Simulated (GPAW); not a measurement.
Set up this calculation in GPAW 26.7.0, as an ASE script.

```
Task                : single point
Functional          : PBE0
Potentials or basis : GPAW PAW data sets (gpaw-data 1.2.1)
Cutoff              : 450 eV
Basis               : pw
k mesh              : 4 × 4 × 4
Occupations         : fermi-dirac, width 0.05 eV
Spin                : no spin polarisation
Maxiter             : 60
Ranks               : 8
```

K2S:

```
CELL_PARAMETERS angstrom
0.00000 3.70694 3.70694
3.70694 0.00000 3.70694
3.70694 3.70694 0.00000
ATOMIC_POSITIONS crystal
K 0.25000 0.25000 0.25000
K 0.75000 0.75000 0.75000
S 0.00000 0.00000 0.00000
```

The cell is a database's computed one.

One way to write it, as run:

run.py

```python
from ase import Atoms
from ase.dft.bandgap import bandgap
from ase.io import write
from ase.parallel import parprint
from gpaw import GPAW, PW

atoms = Atoms(['K', 'K', 'S'],
              cell=[[0.0, 3.7069394613, 3.7069394613],
                    [3.7069394613, 0.0, 3.7069394613],
                    [3.7069394613, 3.7069394613, 0.0]],
              scaled_positions=[[0.25, 0.25, 0.25],
                                [0.75, 0.75, 0.75],
                                [0.0, 0.0, 0.0]],
              pbc=True)

calc = GPAW(mode=PW(450),
            xc='PBE0',
            kpts={'size': (4, 4, 4), 'gamma': True},
            occupations={'name': 'fermi-dirac', 'width': 0.05},
            nbands=18,
            convergence={'density': 1e-05, 'energy': 1e-05},
            maxiter=60,
            txt='gpaw.txt')
atoms.calc = calc
energy = atoms.get_potential_energy()
forces = atoms.get_forces()
calc.write('gs.gpw')
write('result.traj', atoms)
parprint(f'Energy: {energy:.6f} eV')
parprint('Forces (eV/A):')
parprint(forces.round(4))
parprint('Fermi level:', round(calc.get_fermi_level(), 4), 'eV')
parprint(f'Gap: {bandgap(calc)[0]:.4f} eV, direct: {bandgap(calc, direct=True)[0]:.4f} eV')
```

Potentials or basis: GPAW PAW data sets (gpaw-data 1.2.1), pw.

Command:

```bash
$ OMP_NUM_THREADS=1 mpirun -n 8 gpaw python run.py
```

It gave:

| Property | Result |
| --- | --- |
| Band gap on the k mesh | 4.00 eV, indirect (least direct gap 4.18 eV) |

Caveat: exact exchange converges slowly with the k mesh, and this mesh is small; the PAW data sets were made with another functional, which shifts forces and pressure a little.

It took 23 min on 8 MPI ranks on Arm Neoverse V1, with other jobs on the host, peak memory 0.23 GiB a rank.
